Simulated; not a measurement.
# YbP (Fm-3m): band structure with PBEsol

Aim: the band structure of YbP with PBEsol.

All numbers are computed with an electronic-structure code; they aren't measurements. Logs are shortened: lines on timing, memory, paths and dates and some standing lists are left out, and cuts for length are marked.

## 1. The structure

It takes space group Fm-3m (No. 225, cubic). The conventional cell has a = 5.551 Å, b = 5.551 Å, c = 5.551 Å, α = 90.00°, β = 90.00°, γ = 90.00°. Yb (site symmetry m-3m) is surrounded by 6 P at 2.78 Å. Around P (site symmetry m-3m) lie 6 Yb at 2.78 Å.

## 2. Band structure, PBEsol, collinear spin, ferromagnetic start

Input file input.yaml:

```yaml
crystal:
  lattice:
    - [0.0, 2.77575, 2.77575]
    - [2.77575, 0.0, 2.77575]
    - [2.77575, 2.77575, 0.0]
  atoms:
    - { symbol: Yb, position: [0.5, 0.5, 0.5], spin: 1.0 }
    - { symbol: P, position: [0.0, 0.0, 0.0] }
hamiltonian:
  xc: pbesol
  pseudopotentials: { kind: paw }
magnetization:
  spin_polarized: true
kpoints:
  mp_grid: { grid: [8, 8, 8] }
  band_path:
    path:
      - [[0.0, 0.0, 0.0], [0.5, 0.0, 0.5], [0.5, 0.25, 0.75], [0.375, 0.375, 0.75], [0.0, 0.0, 0.0], [0.5, 0.5, 0.5], [0.625, 0.25, 0.625], [0.5, 0.25, 0.75], [0.5, 0.5, 0.5], [0.375, 0.375, 0.75]]
      - [[0.625, 0.25, 0.625], [0.5, 0.0, 0.5]]
    npoints: 14
scf:
  occupations: { method: fermi_dirac, width: 0.05 }
  n_extra_bands: 6
output:
  forces: true
  stress: true
  eigenvalues: true
  fatbands: true
```

Potentials or basis: built-in PAW.

On the command line:

```sh
$ dft run input.yaml --threads 2 --pin off --max-ram 5632MiB --backend cpu --events-out ev --progress --plain --runs-dir out
```

The program printed:

```text
Warning: where an SCF of this run starts from atoms to list the orders of its open shells, Yb (site 0, from 0) starts with 0.44 μB on its 4f shell and 0.44 μB on its 5d shell, in the place of the 1.00 μB that the deck gives it: its open shells can hold no more by Hund's first rule. To start from spheres of the given moment, type scf.initial_density.shell_occupations: []
Warning: RAYON_NUM_THREADS=2 ignored (pool sized by the plan → 2); use --threads N
Yb: projections on atomic orbitals take those of the free atom [Kr 4d10] 4f14 5s2 5p6 5d0 6s2, of charge +0.00 (hamiltonian.pseudopotentials.projection_atoms); the dataset's partial waves leave at most 1.5e-4 of an orbital's norm unspanned inside its sphere
scf.n_extra_bands = 6 over 15 filled bands (N_el = 29.0): the run solves 21 bands
Engine: dft, x86_64-unknown-linux-gnu
Pseudopotentials: kind: paw
Pseudopotential: Yb, paw, valence charge 24, recommended cutoff 420 eV (normal), Yb.paw
Pseudopotential: P, paw, valence charge 5, recommended cutoff 420 eV (normal), P.paw
Functional definition: PBEsol
  exchange = pbesol_x
  correlation = pbesol_c
Crystal: 2 atoms, lattice volume = 42.773 Å³
Basis set: ecut = 420 eV, 869 PW (Γ), exchange–correlation on 54×54×54 points (8 copies of the dense FFT grid, shifted against one another)
Bands: 21, of which v1, the nominal top of the filled ones, is band 15 counted from 1 (14 counted from 0)
Symmetry: 48 space group operations
Space group: Fm-3m (ITA 225), of the structure as read, at distance tolerance 3.5e-5 Å
Magnetic group: BNS 225.116 (UNI 1618), of the structure as read, at distance tolerance 3.5e-5 Å
k-points: 29 of 512
Non-local potential: Yb, projectors of the file, l = 0: 3, l = 1: 2, l = 2: 2, l = 3: 3
Non-local potential: P, projectors of the file, l = 0: 2, l = 1: 2, l = 2: 2
PAW form: soft (Blöchl's): semilocal exchange-correlation on the pseudo side does not see the compensation charge
PAW frozen core: Yb, regenerated for the run's functional, and the local potential with it (the file was generated under x = pbe(κ = 0.804, μ = 0.2195149727645171), c = pbe(β = 0.06672455060314922))
PAW frozen core: P, regenerated for the run's functional, and the local potential with it (the file was generated under x = pbe(κ = 0.804, μ = 0.2195149727645171), c = pbe(β = 0.06672455060314922))
PAW one-centre angular grid: Yb, 590 points (default); XC on 64 Gauss nodes
PAW one-centre angular grid: P, 110 points (default); XC on 64 Gauss nodes
Initial density: superposition of atomic densities (chi_scale 0.1, normalization cell)
Starting moments: Σ|m| = 1 μB on 1 of 2 sites
Initial wavefunctions: pseudopotential atomic-orbital guess
Functional: x = pbesol(κ = 0.804, μ = 0.12345679012345678), c = pbesol(β = 0.046)
SCF iter   1: F=—  HF=-14419.178893 eV  |F-HF|=—  |Δ(HF+E_count)|=         —  Δρ=4.30e-2 (↑4.30e-2 ↓1.59e-2)  dr2=1.37e0  dr2_m=1.57e-1  M=0.262 μB ∫|m|=0.262 μB  β_m=0.30  ethr=3.10e-3  ⟨swp⟩=5.7  Hψ=6223  notcnv=0  defer=3
Mixer restart at iter 1: flushing history
preconditioner: auto → Kerker (q_TF=auto, 2.557 Å⁻¹)  [metal: Δε(μ)=0.016 eV  Ē_g=12.101 eV  σ=0.050 eV  W_gap=0.08  n_scr=14 (ndim 8)  ℏωp=29.5 eV  f_vac=0.000  D(μ)=3.38/eV (n_scr^D=50)]
spin=Collinear: Kerker preconditioning applied to the charge; magnetization (m = ρ↑ − ρ↓) channel mixes plain (no charge-response kernel on spin).
SCF iter   2: F=—  HF=-14419.140990 eV  |F-HF|=—  |Δ(HF+E_count)|=   3.79e-2  Δρ=2.53e-2 (↑2.53e-2 ↓1.36e-2)  dr2=4.80e-1  dr2_m=9.12e-2  M=0.232 μB ∫|m|=0.232 μB  β_m=0.43  ethr=3.10e-3  ⟨swp⟩=3.0  Hψ=2600  notcnv=0  defer=70
SCF iter   3: F=—  HF=-14419.090158 eV  |F-HF|=—  |Δ(HF+E_count)|=   5.08e-2  Δρ=1.83e-2 (↑1.83e-2 ↓7.89e-3)  dr2=3.23e-1  dr2_m=1.83e-2  M=0.206 μB ∫|m|=0.206 μB  β_m=0.43  ethr=1.65e-3  ⟨swp⟩=2.5  Hψ=2387  notcnv=0  defer=76
SCF iter   4: F=—  HF=-14419.051246 eV  |F-HF|=—  |Δ(HF+E_count)|=   3.89e-2  Δρ=2.80e-3 (↑2.80e-3 ↓2.76e-3)  dr2=1.02e-2  dr2_m=6.84e-4  M=0.141 μB ∫|m|=0.141 μB  β_m=0.66  ethr=1.11e-3  ⟨swp⟩=3.2  Hψ=2503  notcnv=0  defer=75
SCF iter   5: F=—  HF=-14419.051254 eV  |F-HF|=—  |Δ(HF+E_count)|=   7.84e-6  Δρ=1.95e-3 (↑1.49e-3 ↓1.95e-3)  dr2=2.73e-3  dr2_m=3.52e-5  M=0.120 μB ∫|m|=0.120 μB  β_m=0.83  ethr=3.52e-5  ⟨swp⟩=2.4  Hψ=2944  notcnv=0  defer=74
SCF iter   6: F=—  HF=-14419.053988 eV  |F-HF|=—  |Δ(HF+E_count)|=   2.73e-3  Δρ=2.33e-3 (↑1.05e-3 ↓2.33e-3)  dr2=7.52e-4  dr2_m=1.09e-3  M=0.104 μB ∫|m|=0.104 μB  β_m=0.91  ethr=9.40e-6  ⟨swp⟩=2.6  Hψ=2106  notcnv=0  defer=74
SCF iter   7: F=—  HF=-14419.054802 eV  |F-HF|=—  |Δ(HF+E_count)|=   8.15e-4  Δρ=1.83e-3 (↑1.61e-3 ↓1.83e-3)  dr2=1.19e-4  dr2_m=1.15e-3  M=0.088 μB ∫|m|=0.088 μB  β_m=0.96  ethr=2.59e-6  ⟨swp⟩=2.0  Hψ=2040  notcnv=0  defer=74
SCF iter   8: F=—  HF=-14419.054730 eV  |F-HF|=—  |Δ(HF+E_count)|=   7.27e-5  Δρ=1.07e-3 (↑1.07e-3 ↓9.97e-4)  dr2=1.90e-5  dr2_m=4.15e-4  M=0.069 μB ∫|m|=0.069 μB  β_m=0.40  ethr=4.10e-7  ⟨swp⟩=2.7  Hψ=2304  notcnv=0  defer=74
SCF iter   9: F=—  HF=-14419.054684 eV  |F-HF|=—  |Δ(HF+E_count)|=   4.58e-5  Δρ=7.14e-4 (↑7.14e-4 ↓3.68e-4)  dr2=5.03e-5  dr2_m=1.12e-4  M=0.045 μB ∫|m|=0.045 μB  β_m=0.99  ethr=6.54e-8  ⟨swp⟩=2.8  Hψ=2394  notcnv=0  defer=74
SCF iter  10: F=—  HF=-14419.054716 eV  |F-HF|=—  |Δ(HF+E_count)|=   3.23e-5  Δρ=2.47e-4 (↑2.47e-4 ↓1.42e-4)  dr2=5.87e-6  dr2_m=1.47e-5  M=0.023 μB ∫|m|=0.023 μB  β_m=0.99  ethr=6.54e-8  ⟨swp⟩=2.4  Hψ=2210  notcnv=0  defer=74
SCF iter  11: F=—  HF=-14419.054722 eV  |F-HF|=—  |Δ(HF+E_count)|=   5.48e-6  Δρ=1.22e-4 (↑1.22e-4 ↓5.99e-5)  dr2=2.29e-6  dr2_m=3.16e-6  M=0.012 μB ∫|m|=0.012 μB  β_m=1.00  ethr=2.02e-8  ⟨swp⟩=2.5  Hψ=2025  notcnv=0  defer=74
SCF iter  12: F=—  HF=-14419.054722 eV  |F-HF|=—  |Δ(HF+E_count)|=   5.02e-7  Δρ=1.83e-5 (↑1.69e-5 ↓1.83e-5)  dr2=4.87e-7  dr2_m=5.16e-10  M=-0.000 μB ∫|m|=0.000 μB  β_m=1.00  ethr=7.91e-9  ⟨swp⟩=2.6  Hψ=2275  notcnv=0  defer=74
SCF iter  13: F=—  HF=-14419.054723 eV  |F-HF|=—  |Δ(HF+E_count)|=   8.11e-7  Δρ=7.15e-6 (↑5.18e-6 ↓7.15e-6)  dr2=8.19e-9  dr2_m=1.37e-8  M=0.001 μB ∫|m|=0.001 μB  β_m=1.00  ethr=1.68e-9  ⟨swp⟩=2.4  Hψ=2163  notcnv=0  defer=74
SCF iter  14: F=—  HF=-14419.054723 eV  |F-HF|=—  |Δ(HF+E_count)|=   2.38e-8  Δρ=1.77e-6 (↑1.49e-6 ↓1.77e-6)  dr2=4.40e-9  dr2_m=2.02e-11  M=0.000 μB ∫|m|=0.000 μB  β_m=0.95  ethr=2.82e-11  ⟨swp⟩=2.8  Hψ=2391  notcnv=0  defer=74
SCF iter  15: F=-14419.054723 eV  HF=-14419.054723 eV  |F-HF|=3.76e-8  |Δ(HF+E_count)|=   3.75e-9  Δρ=4.35e-6 (↑4.35e-6 ↓4.16e-6)  dr2=2.94e-8  dr2_m=4.92e-12  M=0.000 μB ∫|m|=0.000 μB  ethr=1.52e-11  ⟨swp⟩=10.2  Hψ=6428  notcnv=0
SCF 1 converged in 15 iterations: F = -14419.054723 eV  dr2 = 2.94e-8
WARN: the starting moments were not kept: the SCF closed with an absolute magnetisation of 6.9e-5 μB, where they sum to 1 μB in size (1 site). That is at most 0.1 of that sum. Measured as dr2_m measures the in/out step, that magnetisation stands 9.1e-9 eV from none, at or under the dr2_threshold of 1.0e-7 eV: it is no larger than a step whose dr2_m would equal this threshold. The system may hold no moment; this SCF shows only that its start led to no more than that. To try another start: raise the starting moments (crystal.atoms[].spin, magnetization.per_species, magnetization.initial_magnetization, or on a non-collinear deck that types none of these the spinor_matrix: blocks that start its atoms; where the total moment is fixed, keep their sum and leave initial_magnetization as it is; typed ones take the place of any that the run laid by itself, positive ones on a crystal's lanthanoids without a Hubbard term where scf.initial_density.shell_occupations: [] is typed) or, if the notice of its spin-set hold's release reads "site moments contracting" or "site moments show no strong build", lengthen the hold (scf.mixing.spin_hold: { on: { confirm: 4 } }). Each may lead to a state that holds a moment. A second SCF, from the converged charge density, with the starting moments and any scf.initial_density.shell_occupations laid on it anew, would have followed, and was not run: the deck does not ask for one (magnetization.retry_lost_moments is false, the default). To let it run, set magnetization.retry_lost_moments: true and run the deck again, where that key's refused combinations let it; where memory then withholds it, that run's warning says so.
NSCF: frozen V_eff on 142 k-points
SCF converged after 15 iterations
Magnetization: 0.0001 μB (14.5000 up, 14.5000 down)
Absolute magnetization: 0.0001 μB (∫|ρ↑−ρ↓|, with the PAW one-centre terms)
Spin contamination: 0.0000 ħ² per cell (⟨S²⟩ above its minimum at these occupations)
Per-site moments (μB) at R_I (Å): [(6.310664725266821e-5, 1.1449968750000001), (4.159717411694687e-6, 1.1449968750000001)]
Free energy (F): -14419.054723 eV
Harris-Foulkes:  -14419.054723 eV  (|F-HF|=3.76e-8)
Internal energy: -14419.022542 eV  (E = F + TS)
E sigma→0 (E₀):  -14419.038632 eV
Entropy (-TS):   -0.032181 eV (-16.091 meV/atom)
Fermi energy:    11.264981 eV
--- Per-component energies (eV) ---
  E_band       = 53.904889
  E_kinetic    = 435.915965
  E_local      = -6199.409944  (includes V_loc(G=0)·N_el)
  E_nonlocal   = 564.806262
  E_hartree    = 2697.394333
  E_xc         = -228.643210
  E_vxc        = -270.763885  (∫ρ·V_xc dr)
  E_paw        = -7777.419887  (= ΣΔE_a)
  E_vpaw       = 128.550354  (= ΣTr[D̂ρ^β])
  E_aug_tail   = 0.000005  (compensation charges beyond the density's cutoff)
  E_ewald      = -3912.841356
  E_core_change = 1.175290  (= ΣΔE_core)
  E_smearing   = -0.032181  (= −TS)
  E_closure    = -0.000000  (closes the sum)
  Σ components = -14419.054723   (vs F -14419.054723, Δ=0.00e0)
--- Forces (eV/Å), atoms counted from 1 ---
  atom   1  Yb     0.00000000    -0.00000000     0.00000000
  atom   2  P     -0.00000000    -0.00000000    -0.00000000
  max |Σ_I F_I| component: 1.28e-28 eV/Å
--- Stress (GPa, compression-positive) ---
       -1.330563       0.000000       0.000000
       -0.000000      -1.330563       0.000000
        0.000000      -0.000000      -1.330563
  P = ⅓ Tr σ = -1.3306 GPa (-13.306 kbar)
--- Band table (eV; the first three rows and the last of 58) ---
  k-point 0 ↑: bands = ["-39.6149", "-11.7314", "-11.7314", "-11.7314", "0.9625", "10.4960", "10.4960", "10.4960", "10.8987", "10.9495", "10.9495", "10.9495", "12.7747", "12.7747", "12.7747", "14.0551", "14.0551", "14.0551", "15.0039", "15.0039", "16.3153"]
  k-point 1 ↑: bands = ["-39.6138", "-11.7698", "-11.7351", "-11.7351", "1.1817", "10.2676", "10.4679", "10.4679", "10.9009", "10.9351", "10.9351", "10.9500", "11.7215", "12.0926", "12.0926", "14.4284", "14.4322", "14.4322", "15.9561", "15.9561", "17.3001"]
  k-point 2 ↑: bands = ["-39.6111", "-11.8604", "-11.7441", "-11.7441", "1.7737", "9.1323", "10.3462", "10.3462", "10.8943", "10.9055", "10.9055", "10.9510", "11.0469", "11.2974", "11.2974", "14.7653", "15.2857", "15.2857", "17.7930", "17.7930", "18.9628"]
  k-point 28 ↓: bands = ["-39.6048", "-11.8768", "-11.8768", "-11.8230", "2.6450", "9.3051", "9.4508", "9.4508", "10.8553", "10.8553", "10.8848", "10.8948", "10.8948", "10.9808", "11.0504", "15.5992", "15.5992", "16.1779", "18.5434", "18.6588", "22.0012"]
```

Wall time 7.5 s (2 threads of Intel Xeon Platinum 8259CL at 2.50GHz (Skylake/Cascade Lake), shared host); peak memory 0.45 GiB.

What came out:

* Free energy: -14419.0547 eV
* Pressure: -1.3 GPa
* Band gap on the k mesh: none (metal or under the smearing width)
* Net moment: 0.00 μB per cell
* Absolute moment: 0.00 μB per cell

Levels at the corners of the path, in eV from the Fermi level:
Spin up:
```
point  band 13  band 14  band 15  band 16  band 17  band 18
    Γ     1.51     1.51     1.51     2.79     2.79     2.79
    X    -0.28     0.45     0.45     0.49     4.50     5.12
    W    -0.37    -0.28    -0.21     4.33     4.33     4.91
    K    -0.35    -0.28    -0.05     2.52     5.83     6.52
    Γ     1.51     1.51     1.51     2.79     2.79     2.79
    L    -0.38    -0.31    -0.29     4.90     6.17     6.24
    U    -0.35    -0.28    -0.05     2.52     5.83     6.52
    W    -0.37    -0.28    -0.21     4.33     4.33     4.91
    L    -0.38    -0.31    -0.29     4.90     6.17     6.24
    K    -0.35    -0.28    -0.05     2.52     5.83     6.52
    U    -0.35    -0.28    -0.05     2.52     5.83     6.52
    X    -0.28     0.45     0.45     0.49     4.50     5.12
```
Spin down:
| point | band 12 | band 13 | band 14 | band 15 | band 16 | band 17 | band 18 | band 19 |
| --- | --- | --- | --- | --- | --- | --- | --- | --- |
| Γ | -0.32 | 1.51 | 1.51 | 1.51 | 2.79 | 2.79 | 2.79 | 3.74 |
| X | -0.38 | -0.28 | 0.45 | 0.45 | 0.49 | 4.50 | 5.12 | 7.36 |
| W | -0.37 | -0.37 | -0.28 | -0.21 | 4.33 | 4.33 | 4.91 | 7.28 |
| K | -0.38 | -0.35 | -0.28 | -0.05 | 2.52 | 5.83 | 6.52 | 6.69 |
| Γ | -0.32 | 1.51 | 1.51 | 1.51 | 2.79 | 2.79 | 2.79 | 3.74 |
| L | -0.38 | -0.38 | -0.31 | -0.29 | 4.90 | 6.17 | 6.24 | 6.24 |
| U | -0.38 | -0.35 | -0.28 | -0.05 | 2.52 | 5.83 | 6.52 | 6.69 |
| W | -0.37 | -0.37 | -0.28 | -0.21 | 4.33 | 4.33 | 4.91 | 7.28 |
| L | -0.38 | -0.38 | -0.31 | -0.29 | 4.90 | 6.17 | 6.24 | 6.24 |
| K | -0.38 | -0.35 | -0.28 | -0.05 | 2.52 | 5.83 | 6.52 | 6.69 |
| U | -0.38 | -0.35 | -0.28 | -0.05 | 2.52 | 5.83 | 6.52 | 6.69 |
| X | -0.38 | -0.28 | 0.45 | 0.45 | 0.49 | 4.50 | 5.12 | 7.36 |

Caveat: spin-orbit coupling is left out, which moves the levels of the heavy elements; without U or exact exchange the f levels are misplaced, which can close gaps and shift moments and volumes; the PAW data sets come from PBE, with cores solved anew for the run's functional, which leaves a small shift of forces and pressure; the starting moments weren't kept. The state reached can hang on the start; a lower one may exist.
